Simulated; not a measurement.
Ni2H: atoms shaken at random, then relaxed in the fixed cell

All numbers below come from DFT, LDA, all-electron LAPW, scalar-relativistic.

Command: `dft run input.yaml --threads 1 --pin off --max-ram 6144MiB --backend cpu --events-out ev --progress --plain --runs-dir out` The run took 7.4 min on 1 thread of AMD EPYC 9R14 (Zen 4) (shared host).

```yaml
crystal:
  lattice:
    - [2.643, 0.0, 0.0]
    - [-1.3215, 2.2889051422, 0.0]
    - [0.0, 0.0, 4.308]
  atoms:
    - { symbol: Ni, position: [0.3530850233, 0.6982440967, 0.25791992], spin: 1.5 }
    - { symbol: Ni, position: [0.6340733367, 0.3138638133, 0.77489899], spin: 1.5 }
    - { symbol: H, position: [0.00069503, -0.00685721, -0.004048] }
magnetization:
  spin_polarized: true
kpoints:
  mp_grid: { grid: [10, 10, 5] }
scf:
  occupations: { method: fermi_dirac, width: 0.05 }
hamiltonian:
  xc: lda
  pseudopotentials: { kind: all_electron, lapw: { basis_error: 0.001 } }
output:
  forces: true
  stress: true
relax:
  f_tol: 0.01
  max_steps: 80
```

The run is spin-polarised from parallel moments and ends with 0.45 μB in the cell; other orders may lie lower.

The geometry is COD entry 1530161, unchecked; take it as a test cell. The listed cell was then made from it by scaling, straining or moving an atom.

Each frame lists Cartesian positions (Å) and forces (eV/Å). Free energies count from the first step, -82648.6438 eV.

The walk took 5 evaluations in all; steps that aren't listed are left out.

Step 1: E = 0.0 meV

```
Ni    0.0105    1.5982    1.1111    -0.038  -0.149   0.552
Ni    1.2611    0.7184    3.3383     0.131   0.167  -0.641
H     0.0109   -0.0157   -0.0174    -0.094  -0.018   0.089
```

Step 2: E = -22.0 meV

```
Ni    0.0074    1.5885    1.1274    -0.034  -0.117   0.382
Ni    1.2668    0.7265    3.3188     0.106   0.127  -0.456
H     0.0083   -0.0141   -0.0143    -0.072  -0.009   0.074
```

Step 3:

```
Ni   -0.0062    1.5538    1.1647
Ni    1.2890    0.7533    3.2672
H    -0.0003   -0.0062    0.0000
```

(1) Give the energy and forces of step 3.

(2) How does the relaxation end?

## Answers

(1) E = -48.4 meV
```
Ni   -0.0062    1.5538    1.1647    -0.016  -0.040  -0.021
Ni    1.2890    0.7533    3.2672     0.041   0.036  -0.015
H    -0.0003   -0.0062    0.0000    -0.025   0.005   0.035
```

(2) It converges, with a = 2.643 Å, b = 2.643 Å, c = 4.308 Å, α = 90.00°, β = 90.00°, γ = 120.00° for the cell as listed; within 0.05 Å it has space group P-3m1; smaller departures are within what the tolerances leave open. The last solve (at the final positions) gives E = -50.8 meV:
```
Ni   -0.0127    1.5312    1.1450    -0.001  -0.002   0.000
Ni    1.3076    0.7663    3.2501     0.002   0.002  -0.003
H    -0.0125    0.0034    0.0369    -0.001   0.001   0.004
```
